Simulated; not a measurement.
**Si3N4 with phosphorus replacing N: gradients before and after relaxing the atoms**

Start: a supercell of Si3N4 (space group P6_3/m) built from an entry of the Crystallography Open Database (COD; perhaps a calculated or model structure), with all atoms left at the host's positions.

```
CELL_PARAMETERS angstrom
7.60440 0.00000 0.00000
-3.80220 6.58560 0.00000
0.00000 0.00000 8.71890
ATOMIC_POSITIONS crystal
Si 0.76848 0.17456 0.08333
Si 0.76848 0.17456 0.41667
Si 0.76848 0.17456 0.75000
Si 0.59392 0.76848 0.25000
Si 0.59392 0.76848 0.58333
Si 0.59392 0.76848 0.91667
Si 0.82544 0.59392 0.08333
Si 0.82544 0.59392 0.41667
Si 0.82544 0.59392 0.75000
Si 0.23152 0.82544 0.25000
Si 0.23152 0.82544 0.58333
Si 0.23152 0.82544 0.91667
Si 0.40608 0.23152 0.08333
Si 0.40608 0.23152 0.41667
Si 0.40608 0.23152 0.75000
Si 0.17456 0.40608 0.25000
Si 0.17456 0.40608 0.58333
Si 0.17456 0.40608 0.91667
N 0.03050 0.33024 0.08333
N 0.03050 0.33024 0.41667
N 0.03050 0.33024 0.75000
N 0.70026 0.03050 0.25000
N 0.70026 0.03050 0.58333
N 0.70026 0.03050 0.91667
N 0.66976 0.70026 0.08333
N 0.66976 0.70026 0.41667
N 0.66976 0.70026 0.75000
N 0.96950 0.66976 0.25000
N 0.96950 0.66976 0.58333
N 0.96950 0.66976 0.91667
N 0.29974 0.96950 0.08333
N 0.29974 0.96950 0.41667
N 0.29974 0.96950 0.75000
N 0.33024 0.29974 0.25000
N 0.33024 0.29974 0.58333
N 0.33024 0.29974 0.91667
P 0.66667 0.33333 0.08333
N 0.66667 0.33333 0.41667
N 0.66667 0.33333 0.75000
N 0.33333 0.66667 0.25000
N 0.33333 0.66667 0.58333
N 0.33333 0.66667 0.91667
```

Sites (sets of like atoms) are named by element and the number of their first atom in this list.

Level of theory: DFT, PBE, plane waves and PAW, scalar-relativistic, 420 eV cutoff, Γ-centred 3×3×2 k-points, Fermi–Dirac smearing 0.01 eV.

The largest force at the start is 17 eV/Å. Relaxing the ions at fixed cell moves them by 0.323 Å at most (atom 13, Si) and 0.125 Å rms.

```
site  atom  moved (Å)            first shell before                  first shell after  V_zz before (10²¹ V/m²)  η before
 Si1     1      0.323  1 P at 1.73 Å, 3 N at 1.74 Å  3 N at 1.72–1.73 Å, 1 P at 2.05 Å                    -6.75      0.26
 Si2     2      0.024            4 N at 1.73–1.74 Å                 4 N at 1.73–1.74 Å                     0.94      0.33
 Si4     4      0.064            4 N at 1.73–1.74 Å                 4 N at 1.71–1.72 Å                     0.95      0.41
 Si5     5      0.038            4 N at 1.73–1.74 Å                 4 N at 1.72–1.74 Å                     0.98      0.40
 N19    19      0.088                3 Si at 1.74 Å                     3 Si at 1.72 Å                    -4.61      0.13
 N20    20      0.114                3 Si at 1.74 Å                3 Si at 1.72–1.73 Å                    -4.91      0.07
 N22    22      0.178                3 Si at 1.74 Å                3 Si at 1.71–1.73 Å                    -4.64      0.12
 N23    23      0.065                3 Si at 1.74 Å                     3 Si at 1.74 Å                    -4.93      0.06
   P    37      0.000                3 Si at 1.73 Å                     3 Si at 2.05 Å                     1.58      0.00
 N38    38      0.047                3 Si at 1.73 Å                     3 Si at 1.73 Å                    -4.90      0.00
```

Q: How do the gradients change?

A: 

| site | atom | V_zz after | η after | change of V_zz |
| --- | --- | --- | --- | --- |
| Si1 | 1 | 1.16 | 0.52 | – |
| Si2 | 2 | -1.42 | 0.76 | – |
| Si4 | 4 | 1.55 | 0.04 | +0.60 |
| Si5 | 5 | 0.76 | 0.51 | -0.22 |
| N19 | 19 | -4.30 | 0.26 | +0.31 |
| N20 | 20 | -4.88 | 0.12 | +0.03 |
| N22 | 22 | -4.35 | 0.35 | +0.29 |
| N23 | 23 | -4.83 | 0.04 | +0.10 |
| P | 37 | -6.95 | 0.00 | -8.53 |
| N38 | 38 | -5.11 | 0.00 | -0.21 |

The largest change of V_zz along a kept axis is on P, from 1.58 to -6.95. In per cent, |V_zz| changes by -23 to +63 on Si, -7 to +4 on N (all sites that start above 0.5, bar those whose gradient vanishes or changes sign or whose main axis turns by over 40°). Where |V_zz| stays above 0.1 and the axes keep their order, η moves most on Si4, from 0.41 to 0.04. V_zz changes sign on P (same axis). On Si1, Si2 the largest principal value lies along another axis in the second run, so the two V_zz can't be compared directly. The table leaves out 2 of the 12 sites, with |V_zz| up to 4.98; their tensors move by 0.25 at most along any direction. The statements above cover all sites. The host's own positions weren't relaxed first, so part of the change far from the defect can be the host's relaxation.

The defect repeats with the cell of 42 atoms, so it feels its images: sites between two images don't show the values beside a lone defect, and zeros or small values of η there can come from the images' arrangement. N and Si carry a gradient in the pure host already, so the values there aren't the defect's effect alone.
Before: The cell keeps the host's lattice, where the PBE pressure is 19 GPa. The neighbours have not yet relaxed around the defect (largest force 17 eV/Å), so the values at and beside it are those of a strained start, not of the defect in a real crystal.
After: The relaxation keeps the site symmetry -6 of the start, so the impurity can't leave its site; a start off the site could end lower. The cell keeps the host's lattice, where the PBE pressure is 13 GPa.

Time and hardware: of two timed runs behind this (inputs of 42 atoms), the shorter needed 33 s of wall time and the longer 1.9 min, on one thread of Intel Xeon 6975P-C (Granite Rapids). Launch command: `dft run input.yaml --threads 1 --pin off --max-ram 3072MiB --backend cpu --events-out ev --progress --plain --runs-dir out`. The machines were shared, and the program was a development build.
